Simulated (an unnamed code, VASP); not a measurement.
# Ga16N15 (V_N) in two plane-wave programs, part 2 of 2

Wanted: the spread between two codes on one cell, functional and k mesh. Of the first pair: The structure shown is the start of the unnamed-code relaxation below; VASP solves that cell, so the two are compared at the walk's first step.

VASP 6.6.1 and the unnamed code.

So far. Step 3 (VASP: single point, r2SCAN, start cell, pair 1): The run ends at a pressure of -8.42 GPa, with forces up to 1.5 eV/Å.

## Step 4: Comparison

Known differences besides the potentials themselves: VASP starts from the moments at which the unnamed code ended; VASP keeps PBE cores, the unnamed code makes them for the functional; fixed occupations in the unnamed code, narrow Gaussian smearing in VASP; the cutoff is 500 eV in the unnamed code and 580 eV in VASP (PREC = Accurate, projectors in real space). Total energies have different zeros and are not compared.

Forces on 8 of the 31 atoms, those with the largest forces and the largest differences (eV/Å; atoms numbered as in POSCAR):

| atom | unnamed code x, y, z | VASP x, y, z |
| --- | --- | --- |
| Ga2 | 0.453, -1.177, 0.009 | 0.479, -1.123, -0.012 |
| Ga5 | 0.824, 0.363, -1.193 | 0.850, 0.377, -1.123 |
| Ga6 | -1.385, 0.112, 0.117 | -1.358, 0.080, 0.077 |
| Ga7 | 0.457, 0.712, 0.956 | 0.485, 0.712, 0.968 |
| Ga13 | -0.920, -0.542, 0.858 | -0.939, -0.541, 0.864 |
| Ga14 | 1.019, 0.377, 1.005 | 0.978, 0.361, 0.989 |
| Ga15 | 0.302, -0.382, -1.443 | 0.294, -0.378, -1.469 |
| N30 | -0.409, 0.551, 1.071 | -0.417, 0.555, 1.098 |

The forces differ by 19 meV/Å r.m.s., which is 3.0 % of the r.m.s. force of 0.627 eV/Å (both taken over all components). VASP's last cycles still show a density residual of 2e-03, so its state may not be settled. Moments aren't recorded for both runs of this pair, so they may hold unlike magnetic states. The cell carries a charge of +2 e against a uniform background, so its pressure also hangs on how the neutralising background is counted, and in a defect's cell a gap may be the spacing between its levels.

## Step 5: unnamed code: relaxation, r2SCAN

This run makes the geometry at which the two programs are then compared.

The structure compared here is the end of the unnamed-code relaxation.

This is the run of step 2 again, met here at its other cell.

## Step 6: VASP: single point, r2SCAN, relaxed atoms in a fixed cell, pair 2

The same cell, functional and mesh now go to VASP, with its own data sets.

Input file INCAR:

```
SYSTEM = Ga16N15
PREC = Accurate
ENCUT = 580
EDIFF = 1E-06
NELM = 200
ISMEAR = 0
SIGMA = 0.01
LREAL = Auto
ALGO = Normal
METAGGA = R2SCAN
LASPH = .TRUE.
NELECT = 281
NBANDS = 164
ISPIN = 2
MAGMOM = 0 0.02 0 0 0 0.02 0 0 0 0 0 0 0 0.02 0 0 0.02 0.02 0.02 0.04 0.02 0 0.04 0.04 0 0.02 0 0.02 0.02 0.02 0.04
LORBIT = 11
LWAVE = .FALSE.
LCHARG = .FALSE.
ISIF = 2
ISYM = 0
NUPDOWN = 1
GGA_COMPAT = .FALSE.
LMIXTAU = .TRUE.
KPAR = 4
```

Input file POSCAR:

```
Ga16N15
1.0
    6.3665450887     -0.0000000029      0.0000000000
   -3.1832725418      5.5135897826      0.0000000000
    0.0000000000      0.0000000000     10.3676632300
Ga N
16 15
Direct
    0.3361603100      0.1679789748      0.2481105328
    0.1561006163      0.3101915388      0.5066534430
    0.3370797647      0.1682481955      0.7522241443
    0.1653975700      0.3299131446      0.9968852316
    0.3331527680      0.6666400427      0.2197128405
    0.1577338812      0.8424239347      0.5058493542
    0.3332621840      0.6665847895      0.7525588318
    0.1652938454      0.8345934102      0.9968348147
    0.8320412970      0.1677286042      0.2481567725
    0.6672830872      0.3327249853      0.5033520448
    0.8313644173      0.1684064675      0.7523285880
    0.6668820091      0.3329493035      0.0001611497
    0.8319180778      0.6636697120      0.2481043684
    0.6897179448      0.8436046398      0.5066184379
    0.8316369090      0.6627476044      0.7522233222
    0.6699700474      0.8344384060      0.9969017896
    0.3360304597      0.1672501828      0.4376498898
    0.1654031333      0.3305194853      0.1894887427
    0.3340536302      0.1665269019      0.9386688984
    0.1672670426      0.3343798237      0.6889995774
    0.1650864521      0.8348168377      0.1893767246
    0.3335712047      0.6663205640      0.9405011079
    0.1672401225      0.8326523726      0.6888346991
    0.8328054962      0.1669498501      0.4376942407
    0.6667450141      0.3330846468      0.1886725174
    0.8333829965      0.1664530951      0.9387078230
    0.6666682933      0.3331740045      0.6888223418
    0.8329745180      0.6639657989      0.4376354400
    0.6692940823      0.8343686708      0.1895065854
    0.8333560631      0.6657950666      0.9386723879
    0.6654574813      0.8325099218      0.6889836955
```

Input file KPOINTS:

```
Points of the shifted mesh
8
Reciprocal
 0.2500000000  0.2500000000  0.2500000000 1
 0.2500000000  0.2500000000  0.7500000000 1
 0.2500000000  0.7500000000  0.2500000000 1
 0.2500000000  0.7500000000  0.7500000000 1
 0.7500000000  0.2500000000  0.2500000000 1
 0.7500000000  0.2500000000  0.7500000000 1
 0.7500000000  0.7500000000  0.2500000000 1
 0.7500000000  0.7500000000  0.7500000000 1
```

The projector-augmented-wave data sets are Ga_d and N (PBE family, release 64).

The run is started by

```console
> mpirun -np 4 vasp_std
```

Numbers of over 12 decimals in the logs are rounded to 6 here.

Output:

```text
[banner, memory and clock lines left out]
running    4 mpi-ranks, on    1 nodes
[...]
[... a notice as in an earlier step ...]

 LDA part: xc-table for (None), standard interpolation
 POSCAR, INCAR and KPOINTS ok, starting setup
[...]
entering main loop
       N       E                     dE             d eps       ncg     rms          rms(c)
DAV:   1     0.501252594494E+04    0.50125E+04   -0.11583E+05  5536   0.350E+03
DAV:   2     0.994965694791E+03   -0.40176E+04   -0.38146E+04  5248   0.102E+03
DAV:   3    -0.226076211409E+03   -0.12210E+04   -0.11556E+04  6264   0.344E+02
DAV:   4    -0.402858308769E+03   -0.17678E+03   -0.17147E+03  5856   0.130E+02
DAV:   5    -0.424057392653E+03   -0.21199E+02   -0.21051E+02  8648   0.445E+01BRMIX: very serious problems
 the old and the new charge density differ
 old charge density:   283.00000 new  281.00001
BRMIX: very serious problems
 the old and the new charge density differ
 old charge density:   283.00000 new  281.00001
BRMIX: very serious problems
 the old and the new charge density differ
 old charge density:   283.00000 new  281.00001
BRMIX: very serious problems
 the old and the new charge density differ
 old charge density:   283.00000 new  281.00001
    0.279E+01
DAV:   6    -0.373280334333E+03    0.50777E+02   -0.98223E+01  8400   0.635E+01    0.908E+00
DAV:   7    -0.351793616722E+03    0.21487E+02   -0.24695E+01  6000   0.188E+01    0.652E+00
DAV:   8    -0.367438622024E+03   -0.15645E+02   -0.95667E+00  5920   0.342E+01    0.326E+00
DAV:   9    -0.347835873529E+03    0.19603E+02   -0.51497E+00  6032   0.122E+01    0.305E+00
[...]
DAV:  23    -0.349936680828E+03    0.43020E-05   -0.33703E-06  4584   0.133E-02    0.573E-03
DAV:  24    -0.349936679061E+03    0.17665E-05   -0.22338E-06  3872   0.996E-03    0.446E-03
DAV:  25    -0.349936678952E+03    0.10888E-06   -0.63974E-07  3104   0.571E-03
   1 F= -.34993668E+03 E0= -.34993668E+03  d E =-.182394E-22  mag=     1.0000
```

Hardware: 4 MPI ranks of AMD EPYC 7R43 (Zen 3), shared host.

Parts of OUTCAR (step 6):

```text
  Total      -14.4362334    -13.3148230    -14.6715193      0.9783415     -0.0176375      0.0369534
  in kB      -63.5543566    -58.6174374    -64.5901836      4.3070698     -0.0776479      0.1626845
  external PRESSURE =     -62.2539925 kB  Pullay stress =       0.0000000 kB

 POSITION                                       TOTAL-FORCE (eV/Angst)
 -----------------------------------------------------------------------------------
      1.60546      0.92617      2.57233         0.008588      0.007881      0.001102
      0.00640      1.71027      5.25281         0.005445      0.046778     -0.029485
      1.61045      0.92765      7.79881         0.007486      0.008300     -0.000656
      0.00281      1.81901     10.33537         0.004447      0.004374      0.007618
     -0.00106      3.67558      2.27791        -0.002577      0.001855      0.060677
     -1.67745      4.64478      5.24448         0.057733     -0.033617     -0.025154
     -0.00019      3.67528      7.80228        -0.002692      0.001699     -0.008720
     -1.60439      4.60161     10.33485         0.001638     -0.001481      0.002311
      4.76330      0.92479      2.57281        -0.009554      0.006645      0.002164
      3.18913      1.83451      5.21858         0.006058     -0.005649     -0.003318
      4.75684      0.92852      7.79989        -0.011058      0.007924     -0.001420
      3.18587      1.83575      0.00167         0.003972     -0.001958      0.007271
      3.18380      3.65920      2.57226        -0.001948     -0.009875     -0.000012
      1.70570      4.65129      5.25245        -0.041416     -0.022727     -0.024850
[...]
-----------------------------------------------------------------------------------
    total drift:                                0.041533     -0.026297     -0.057041

  FREE ENERGIE OF THE ION-ELECTRON SYSTEM (eV)
  ---------------------------------------------------
  free  energy   TOTEN  =      -349.9366789524 eV

  energy  without entropy=     -349.9366789524  energy(sigma->0) =     -349.93667895

 magnetization (x)
# of ion       s       p       d       tot
------------------------------------------
    1       -0.000  -0.001   0.000  -0.000
    2        0.010   0.049   0.008   0.068
    3       -0.001   0.001   0.003   0.004
    4       -0.000   0.001   0.001   0.002
    5       -0.002   0.009   0.005   0.012
    6        0.017   0.060   0.007   0.083
    7        0.002  -0.001  -0.000   0.000
    8       -0.000   0.001   0.002   0.002
    9       -0.000  -0.001   0.001  -0.000
   10        0.001  -0.000   0.000   0.001
   11       -0.001   0.002   0.003   0.004
   12       -0.000  -0.000   0.002   0.001
   13       -0.000  -0.001   0.000  -0.000
[...]
--------------------------------------------------
tot          0.049   0.452   0.044   0.545

[... 1 part as in an earlier step ...]

[... 2 further parts left out ...]
[key lines of the parts left out:]
E-fermi :   4.7861
```

The run ends at a pressure of -6.23 GPa, with forces up to 0.071 eV/Å.

## Step 7: Side by side

What differs besides the data sets and the points named for the pairs above, as far as they apply: site moments are counted in spheres of each program's own size. Total energies have different zeros and are not compared.

Compared:

| quantity | unnamed code | VASP | difference |
| --- | --- | --- | --- |
| total moment, fixed by the input (μB) | 1.00 | 1.00 | 0.00 |
| moment on Ga6 (μB) | 0.02 | 0.08 | -0.06 |
| moment on Ga2 (μB) | 0.02 | 0.07 | -0.05 |
| moment on Ga14 (μB) | 0.02 | 0.07 | -0.05 |

The largest component of a force difference here is 59 meV/Å. The cell carries a charge of +2 e against a uniform background, so its pressure also hangs on how the neutralising background is counted, and in a defect's cell a gap may be the spacing between its levels.

## Step 8: Summary of results

* r.m.s. force difference (single point, r2SCAN, start cell, pair 1): 3.0 % of the r.m.s. force
* r.m.s. force difference (single point, r2SCAN, relaxed atoms in a fixed cell, pair 2): 15 meV/Å

What this shows: The r.m.s. force difference is 15 meV/Å (single point, r2SCAN, relaxed atoms in a fixed cell, pair 2), beyond the 12 meV/Å picked in this series as the mark of a large difference. What causes the difference of the single point, r2SCAN, start cell, pair 1 pair stays open here. What causes the difference of the single point, r2SCAN, relaxed atoms in a fixed cell, pair 2 pair stays open here. How closely two codes agree says nothing of how well the functional describes the real material.

[Lines on the potential files, build, host, timing and source positions are cut from VASP's logs without a mark.]

[Logs are printed without paths, hosts, clocks, repeated set-up lines and the standing remarks that a program may print on its own settings, such as how far it seeks lower states.]

[Hosts, paths, dates, database ids (printed as entryN), source tags and the programs' standing remarks are cut or masked in the printed files.]

[VASP runs that did not converge can be left out without a line of their own.]
